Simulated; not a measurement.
# ScB₂: strain energy, fitted

ScB₂, P6/mmm, a = 3.126 Å, c = 3.484 Å. The structure is a COD entry; whether it is the stable form wasn't checked. The program: PBEsol, PAW, 420 eV, Γ-centred 18×18×16 mesh on 3 atoms, Gaussian smearing 0.10 eV; no spin polarisation. Series: shear of c along a, cell held, atoms relaxed; x is the strain in per cent (engineering shear). y is the free energy over the unstrained cell, V0 = 9.827 Å³/atom. Symmetry makes y even in x.

```
x (%) y (meV/atom)
  0.0          0.00
  1.5          1.35
  3.0          5.38
  4.5         12.11
  6.0         21.50
  9.0             ?
```

Task: Fit y = c2 x² + c4 x⁴ to the other rows, turn c2 into a modulus, and predict the missing energy.

Result: Least squares on the rows shown. y = 0.59869 x² − 4.0295×10⁻⁵ x⁴. In eV per unit strain² c2 is 5.987; this is the shear stiffness (E = ½ C V0 γ²): 2 × 5.987 × 160.2 / (9.827) = 195 GPa. At x = 9.0 the fit asked for gives 48.23 meV/atom. The run gave 48.25 meV/atom, so the fit is 0.02 meV/atom too low, a small miss on the scale of the series. The form still works here, 50 % of the fitted range beyond its end.

Wall-clock times with 3 atoms in the input, where recorded: PBEsol single point, 6.1 s; PBEsol relaxation (5 runs), 58 to 91 s each. They ran on one thread of Arm Neoverse V1. This isn't a like-for-like benchmark. The hosts were shared, and the program was a development build.
